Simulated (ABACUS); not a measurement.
Li4HN:

```xyz
12
Lattice="-2.4383 2.4383 4.9384 2.4383 -2.4383 4.9384 2.4383 2.4383 -4.9384" Properties=species:S:1:pos:R:3 pbc="T T T"
N     0.0000    0.0000    0.0000
N     0.0000    2.4383    2.4692
Li    1.0026    3.3843    0.9195
Li    0.9460    3.8739   -1.5497
Li    1.4356   -0.9460    5.8580
Li    1.4922   -1.4356    3.3888
Li    1.4356    1.4922    6.4881
Li    1.4922    1.0026   -0.9195
Li    1.0026    0.9460    1.5497
Li    0.9460    1.4356    4.0189
H     0.0000    0.0000    4.9384
H     2.4383    0.0000    2.4692
```

```yaml
Program: ABACUS 3.10.1
Task: single point
Functional: PBE
Potentials_or_basis: PseudoDojo NC SR 0.4.1 PBE standard
Cutoff: 1361 eV
Density_cutoff: 5442 eV
Basis: DZP LCAO (the cutoffs set its grid)
k_mesh: 8 × 8 × 8
Occupations: fermi-dirac, width 0.05 eV
Spin: no spin polarisation
```

On this cell: pressure 0.3 GPa; largest force 0.143 eV/Å; band gap on the k mesh 2.17 eV, indirect (least direct gap 2.53 eV).

The same run follows on a disturbed copy (atoms moved at random, drawn with an rms of 0.05 Å):

```
N Li H
1.0
    -2.43825    2.43825    4.93845
     2.43825   -2.43825    4.93845
     2.43825    2.43825   -4.93845
N Li H
2 8 2
Direct
  0.99901 0.99345 0.00182
  0.75466 0.24508 0.50321
  0.79972 0.30445 0.91927
  0.63560 0.03498 0.97920
  0.39614 0.88126 0.10009
  0.04228 0.64944 0.00429
  0.95836 0.94645 0.60346
  0.11493 0.20449 0.51049
  0.34057 0.35288 0.38706
  0.69979 0.59466 0.49062
  0.50162 0.50358 0.00141
  0.25354 0.74713 0.49416
```

Question: What does the disturbed cell give?

Answer: The energy moves by +5.1 meV/atom; pressure 0.4 GPa; largest force 0.432 eV/Å; band gap on the k mesh 2.18 eV, indirect (least direct gap 2.55 eV).

Forces on the atoms (eV/Å):
```
N   -0.001 -0.135  0.271
N    0.029 -0.211 -0.083
Li   0.093 -0.332  0.056
Li   0.093  0.018 -0.284
Li  -0.105  0.181  0.110
Li   0.003  0.351 -0.252
Li  -0.230 -0.036  0.184
Li   0.132  0.122 -0.079
Li   0.155  0.283  0.189
Li  -0.115 -0.301  0.083
H   -0.057  0.098 -0.088
H    0.003 -0.039 -0.106
```

Stress tensor (GPa, compression positive):
```
 0.50  0.00  0.05
 0.00  0.36 -0.16
 0.05 -0.16  0.38
```

Caveats: the atomic orbitals were generated for these runs and aren't a published set; the basis of atomic orbitals isn't converged, which shifts pressures, moduli and gaps.

A k mesh can miss the band edges.

Cost: of two timed runs behind this (PBE single point; inputs of 12 atoms), the shorter took 22 s of wall time and the longer 32 s, on 4 MPI ranks of Intel Xeon Platinum 8488C (Sapphire Rapids). Launch command: `OMP_NUM_THREADS=1 mpirun -np 4 abacus > log`. The hosts were shared, so the times are rough.
